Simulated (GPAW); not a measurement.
MnAu, 4 atoms in the cell. The structure is tetragonal, space group P4/mmm (No. 123). Conventional cell: a = 3.189 Å, b = 3.189 Å, c = 3.310 Å, α = 90.00°, β = 90.00°, γ = 90.00°. Au (site symmetry 4/mmm) is surrounded by 8 Mn at 2.80 Å and 4 Au at 3.19 Å. Mn (site symmetry 4/mmm) is surrounded by 8 Au at 2.80 Å and 4 Mn at 3.19 Å. The cell comes from a database or a generator and needn't be the stable form of this composition.

```yaml
Program: GPAW 26.7.0
Task: single point
Functional: PBEsol
Potentials_or_basis: PAW data sets generated in the run's folder for this functional
Cutoff: 600 eV
Basis: pw
k_mesh: 3 × 6 × 6
Occupations: fermi-dirac, width 0.05 eV
Spin: collinear spin, ferromagnetic start
Starting_moments: "[0.0, 0.0, 5.5, 5.5] μB"
Maxiter: 150
```

Potentials or basis: PAW data sets generated in the run's folder for this functional, pw.

Run with:

```bash
$ gpaw-setup -f PBEsol Au Mn
$ OMP_NUM_THREADS=1 python run.py
```

Hardware: 1 thread of Intel(R) Xeon(R) 6975P-C (Granite Rapids) (shared host).

Task: How long does it take, and how much memory?

Result: It took 77 s on 1 thread of Intel(R) Xeon(R) 6975P-C (Granite Rapids), on a shared host, peak memory 0.29 GiB. Counts: scf iterations 13, plane waves 2266, bands 47, k points 32.
